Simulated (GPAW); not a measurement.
Mo2SeS3:

```xyz
6
Lattice="3.2173 0.0000 0.0000 -1.6086 2.7862 0.0000 0.0000 0.0000 13.0916" Properties=species:S:1:pos:R:3 pbc="T T T"
Mo    0.0000    0.0000    3.3610
Mo    0.0000    1.8575    9.7888
Se    0.0000    1.8575    1.6583
S     0.0000    1.8575    4.8900
S     0.0000    0.0000    8.2466
S     0.0000    0.0000   11.3300
```

The cell comes from a database or a generator and needn't be the stable form of this composition.

Base run:

| Property | Result |
| --- | --- |
| Program | GPAW 26.7.0 |
| Functional | PBEsol |
| Potentials or basis | PAW data sets generated in the run's folder for this functional |
| Cutoff | 600 eV |
| Basis | pw |
| k mesh | 7 × 7 × 2 |
| Occupations | fermi-dirac, width 0.05 eV |
| Spin | no spin polarisation |
| Hubbard terms | Mo d U = 8 eV |

Its results: pressure -1.3 GPa; largest force 0.264 eV/Å.

**Question.** The run is repeated on the same cell with these changes: hubbard terms from Mo d U = 8 eV to Mo d U = 4 eV. What comes out?

**Answer.** Pressure -2.6 GPa; largest force 0.090 eV/Å.

Caveats: this functional lacks dispersion, which binds the layers, so the pressure and a relaxed spacing across them are unreliable; U without spin polarisation on a metal has little footing (some runs).

Time and hardware: of two timed runs behind this (PBEsol+U band structure; inputs of 6 atoms), the shorter took 4.6 min of wall time and the longer 7.7 min, on one thread of Arm Neoverse V2. The hosts were shared with other jobs.
